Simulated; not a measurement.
**Which start gave this state of VO?**

VO is taken in the coordinates of a database entry, unrelaxed (space group Fm-3m, primitive cell doubled), 4 atoms in the cell. Forces or pressure are large there, so the entry is far from the computed equilibrium and may be faulty or of a sample under other conditions. Source: COD entry 9008766; it may be a high-temperature, high-pressure or metastable form.

```xyz
4
Lattice="0.0000 4.0620 4.0620 2.0310 0.0000 2.0310 2.0310 2.0310 0.0000" Properties=species:S:1:pos:R:3 pbc="T T T"
V     0.0000    0.0000    0.0000
V     0.0000    2.0310    2.0310
O     2.0310    2.0310    2.0310
O     2.0310    4.0620    4.0620
```

Atoms are numbered from 1 in the order listed.

Level of theory: DFT, PBE, PAW, plane waves, scalar-relativistic.

```
Plane-wave cutoff : 420 eV
k-point mesh      : 5×9×9 (Γ-centred)
Occupations       : Fermi–Dirac smearing, 0.02 eV
Valence electrons : 38
```

Moments by site are taken inside atomic spheres; the rest lies between them.

A semilocal functional without U tends to delocalise d and f electrons, and can give a metal where the real compound is an insulator.

The mesh is too coarse to rank close states of a metal with certainty: differences of some tens of meV/atom may change, at times in sign. The mesh has less symmetry than the lattice, which lowers the symmetry of the run.

In a plain SCF nothing is tried after convergence. Ends within 0.2 meV/atom and 0.1 μB count as one state.

One run gave this history:

| iteration | Harris–Foulkes energy + 6961 (eV) | largest residual (eV) | M (μB) | absolute moment (μB) |
| --- | --- | --- | --- | --- |
| 1 | 0.0009 | 5.13e+00 | 0.00 | 0.00 |
| 2 | 4.1021 | 8.63e+00 | 5.09 | 5.09 |
| 3 | 1.0654 | 1.29e+00 | 4.07 | 4.07 |
| 4 | 1.1779 | 3.41e-01 | 3.75 | 3.75 |
| 5 | 1.0617 | 1.39e-01 | 3.23 | 3.23 |
| 6 | 0.9406 | 4.83e-02 | 2.57 | 2.57 |
| 8 | 0.8919 | 3.25e-02 | 1.74 | 1.74 |
| 11 | 0.8463 | 2.50e-02 | 0.81 | 0.81 |
| 15 | 0.8530 | 2.57e-05 | 0.84 | 0.84 |
| 18 | 0.8530 | 2.64e-05 | 0.84 | 0.84 |
| 22 | 0.8532 | 1.79e-05 | 0.68 | 0.68 |
| 25 | 0.8531 | 1.05e-05 | 0.73 | 0.73 |
| 29 | 0.8531 | 1.14e-05 | 0.79 | 0.79 |
| 32 | 0.8531 | 1.12e-05 | 0.78 | 0.78 |
| 36 | 0.8525 | 8.91e-05 | 1.02 | 1.02 |
| 39 | 0.8533 | 2.91e-05 | 0.65 | 0.65 |
| 43 | 0.8524 | 9.73e-08 | 1.07 | 1.07 |
| 46 | 0.8524 | 3.17e-10 | 1.07 | 1.07 |

It ended ferromagnetic, site moments V1 0.41, V2 0.41 μB, total 1.07 μB per cell, no gap on the k-mesh.

**Question.** These set-ups ended in different states. Which one gave the run above?
A. opposed moments +-, plain SCF [V1 2.00, V2 -2.00 μB]
B. a moment on one site alone, plain SCF [V1 2.00 μB]
C. usual moments times 0.65, signs +-, plain SCF [V1 1.30, V2 -1.30 μB]
D. spin on, no moments given (the program may seed its own), plain SCF

**Answer.** D. The others ended as follows, with energies against this run: “a moment on one site alone, plain SCF” ferrimagnetic, -0.5 meV/atom; “usual moments times 0.65, signs +-, plain SCF” antiferromagnetic, -0.5 meV/atom; “opposed moments +-, plain SCF” antiferromagnetic, -0.8 meV/atom.

Cost: 4 timed runs behind this (inputs of 4 atoms) took 29 to 68 s of wall time each, on 2 threads (processor not recorded). The program was a development build.
